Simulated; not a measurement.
# A strain series on LiTaO₃ (R3c): uniaxial along z, other directions held

A 10-atom cell of LiTaO₃ (R3c) from a materials database, relaxed with r2SCAN in a PAW code, then strained (uniaxial along z, other directions held; changes of length per length, axes as in the cell below) with the atoms relaxed again within the symmetry that is left. Space group R3c (No. 161), trigonal; conventional cell a = 5.137 Å, c = 13.800 Å, 10.51 Å³ an atom. Li has 6 O at 2.04–2.28 Å; Ta has 6 O at 1.91–2.07 Å; O has 2 Ta at 1.91–2.07 Å and 2 Li at 2.04–2.28 Å. The values are computed, spin-unpolarised, and not measurements.

```yaml
crystal:
  lattice:
    - [2.56827, 1.48279, 4.60008]
    - [-2.56827, 1.48279, 4.60008]
    - [0.00000, -2.96558, 4.60008]
  atoms:
    - { symbol: Li, position: [0.71724, 0.71724, 0.71724] }
    - { symbol: Li, position: [0.21724, 0.21724, 0.21724] }
    - { symbol: Ta, position: [0.00029, 0.00029, 0.00029] }
    - { symbol: Ta, position: [0.50029, 0.50029, 0.50029] }
    - { symbol: O, position: [0.77509, 0.38428, 0.13490] }
    - { symbol: O, position: [0.88428, 0.27509, 0.63490] }
    - { symbol: O, position: [0.63490, 0.88428, 0.27509] }
    - { symbol: O, position: [0.27509, 0.63490, 0.88428] }
    - { symbol: O, position: [0.38428, 0.13490, 0.77509] }
    - { symbol: O, position: [0.13490, 0.77509, 0.38428] }
```

Gaps are the least over each mesh (PBE 6×6×6, r2SCAN 6×6×6, HSE06 4×4×4 when unstrained) and the special points, which keep their unstrained names; stress is the change from the unstrained cell, compression positive.

| strain (%) | gap, PBE (eV) | gap, r2SCAN (eV) | gap, HSE06 (eV) | edges, HSE06 | stress along the strain, r2SCAN (GPa) | energy rise, r2SCAN (meV/atom) |
| --- | --- | --- | --- | --- | --- | --- |
| -3.0 | 4.036 | 4.479 | 5.552 | (0.156, 0.156, 0.208) → (-0.062, -0.062, 0.021) | +8.94 | 8.7 |
| -2.0 | 3.995 | 4.437 | 5.509 | (0.156, 0.156, 0.203) → (-0.047, -0.047, 0.016) | +5.89 | 3.8 |
| -1.0 | 3.955 | 4.396 | 5.465 | (0.146, 0.156, 0.188) → Γ | +2.90 | 1.0 |
| 0.0 | 3.916 | 4.355 | 5.422 | (0.146, 0.146, 0.177) → Γ | 0.00 | 0.0 |
| +1.0 | 3.884 | 4.322 | 5.386 | (0.135, 0.146, 1/6) → Γ | -2.80 | 0.9 |
| +2.0 | 3.857 | 4.293 | 5.356 | (1/8, 0.146, 0.146) → Γ | -5.50 | 3.6 |
| +3.0 | 3.834 | 4.268 | 5.330 | (-0.135, -1/8, -0.115) → Γ | -8.09 | 8.1 |

Between zero and the nearest strains the slope of the HSE06 gap against strain is -0.043 eV per percent for negative and -0.035 for positive strain.

Spin-orbit coupling is left out, which matters wherever the heavy atoms make up the band edges.

Where an edge lies off the special points, it is a point of the mesh or the k point where a search put PBE's edge or least direct gap, reused for the other functionals, whose own edges may lie a little apart.

Coordinates of k points refer to the reciprocal vectors of the primitive cell of the runs.

The meshes of the hybrids are coarse, so their gaps aren't converged to the digits shown.

Wall time of the runs with 10 atoms in the input: PBE single point (7 runs), 5.4 to 6.8 s each on 2 threads; r2SCAN single point (7 runs), 11 to 13 s each on 2 threads; HSE06 single point (7 runs), 34 to 62 s each on one NVIDIA H100 GPU, with 2 threads. They ran on 2 threads of AMD EPYC 7R13 (Zen 3), plus one NVIDIA H100 GPU for 7 of the runs. Each time covers all that its run computed. The hosts were shared, so the times are rough. The program was a development build.
